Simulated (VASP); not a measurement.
A run of VASP 6.6.1 is set up as follows.

Contents of INCAR:

```
SYSTEM = TiPt
PREC = Accurate ; ENCUT = 520
EDIFF = 1E-7 ; ISMEAR = -1
SIGMA = 0.05 ; LREAL = .FALSE.
LASPH = .TRUE. ; NELM = 100
ALGO = Normal ; ISIF = 2
LWAVE = .FALSE. ; LCHARG = .FALSE.
GGA = PE ; NBANDS = 18
```

The input KPOINTS:

```
Automatic mesh
0
G
  8 8 8
  0 0 0
```

POSCAR

```
TiPt
1.0
    3.1920000000      0.0000000000      0.0000000000
    0.0000000000      3.1920000000      0.0000000000
    0.0000000000      0.0000000000      3.1920000000
Pt Ti
1 1
Direct
    0.0000000000      0.0000000000      0.0000000000
    0.5000000000      0.5000000000      0.5000000000
```

Potentials or basis: VASP PAW PBE potentials, release 64 (Pt, Ti_sv).

Launch:

```sh
$ cat potpaw_PBE.64/Pt/POTCAR potpaw_PBE.64/Ti_sv/POTCAR > POTCAR
$ mpirun -np 1 vasp_std > vasp.out
```

(1) What does it give for the pressure?

(2) Predict the band gap on the k mesh.

## Answers

(1) -2.2 GPa.

(2) none (metal or under the smearing width).

The PBE single point behind this (2 atoms in its input) needed 12 s (wall time) on one MPI rank of AMD EPYC 9R45 (Zen 5). The host was shared with other jobs, which can slow a run.
